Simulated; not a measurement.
Stress against strain in Ag

```xyz
1
Lattice="0.0000 2.0431 2.0431 2.0431 0.0000 2.0431 2.0431 2.0431 0.0000" Properties=species:S:1:pos:R:3 pbc="T T T"
Ag    0.0000    0.0000    0.0000
```

The cell is COD entry 9008459, as deposited and not checked against the literature; nothing was relaxed.

The calculation used DFT, PBE, all-electron LAPW, scalar-relativistic.

Settings: a Γ-centred 15×15×15 k mesh, Fermi–Dirac smearing of 0.05 eV, basis error target 1 meV/atom, no spin polarisation.

The strain is applied along the Cartesian axes of the cell as listed (the other components stay zero). Fractional coordinates are held (clamped ions).

σ is the change of stress from the unstrained cell, whose pressure is 4.54 GPa (positive in compression); in σ tension is positive, so slopes are stress–strain coefficients at that pressure. In a metal the k mesh adds noise.

Only quantities that a quadratic follows smoothly over the whole series are listed; rougher ones are left out.

```tsv
εxx = εyy	σzz (GPa)	σxx (GPa)
-0.0300	-7.60	-8.94
-0.0100	-2.36	-2.56
0.0000	0.00	0.00
0.0100	2.21	2.18
0.0200	4.11	4.14
0.0300	5.70	5.89
```

Question: Fit the series and read off the stiffness at zero strain.

Answer: Least-squares fits y = p0 + p1 x + p2 x² to the rows give σzz (GPa): p1 = 223, p2 = -1100; σxx (GPa): p1 = 245, p2 = -1700. So 2 C12 = 223 GPa and C11 + C12 = 245 GPa.

Question: One run, at εxx = εyy = -0.0200, is withheld. Predict its row.

Answer: The fits give -4.86, -5.61; the run gave -4.87, -5.53.

Cost: 7 timed runs behind this needed 9.8 to 24 s of wall time each (median 15 s), on one thread of Arm Neoverse V1 or Intel Xeon Platinum 8488C (Sapphire Rapids), where recorded. Launch command of the longest: `dft run input.yaml --threads 1 --pin off --max-ram 3072MiB --backend cpu --events-out ev --progress --plain --runs-dir out`. Some hosts were shared with other jobs. The program was a development build.
